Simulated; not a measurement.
**Notes on K2OsCl4O2**

```
Os O K Cl
1.0
    -3.48477    3.48477    4.36220
     3.48477   -3.48477    4.36220
     3.48477    3.48477   -4.36220
Os O K Cl
1 2 2 4
Direct
  0.00000 0.00000 0.00000
  0.21200 0.21200 0.00000
  0.78800 0.78800 0.00000
  0.75000 0.25000 0.50000
  0.25000 0.75000 0.50000
  0.23000 0.23000 0.46000
  0.23000 0.77000 0.00000
  0.77000 0.77000 0.54000
  0.77000 0.23000 0.00000
```

Level: revPBE, no spin polarisation; 420 eV; 5×5×5 Γ-centred mesh; gaussian occupations (width 0.2475 eV); the program, fixed geometry.

Question: What do density and ELF say about some of the short contacts?

Answer: Os–O at 1.85 Å: least valence density 1.31 e/Å³ and ELF 0.31 there. Cl–Os at 2.27 Å: least valence density 0.78 e/Å³ and ELF 0.40 there. K–Cl at 3.30 Å: least valence density 0.06 e/Å³ and ELF 0.02 there, a closed-shell (ionic or weak) contact. Both are smooth PAW fields, read partly inside the augmentation spheres.

Question: What is the character of the valence top and the conduction bottom?

Answer: Within 0.7 eV of the edges, the states project mainly on Os d (56 %) and Cl p (41 %) below the gap and on O p (47 %) and Os d (46 %) above it.

Question: Is the cell too large or too small?

Answer: The pressure is 4.1 GPa (compression positive), so with the atoms held at these fractions the cell would first expand; the forces are large, so a full relaxation may end otherwise. The principal stresses -6.3, 9.3, 9.3 GPa differ, so its shape would change too.

Question: What is the band gap?

Answer: The gap is 0.81 eV, direct at the points sampled.

Origin: a database entry at a rescaled volume. Caveats: no spin-orbit coupling, which can shift this gap by tenths of an eV; forces this large suggest misplaced atoms in the database entry; atoms or cell far from equilibrium; wide smearing; forces of this functional can be a tenth off on these datasets.

The run behind this (9 atoms in its input) took 57 s of wall time on 2 threads (processor not recorded). The program was a development build.
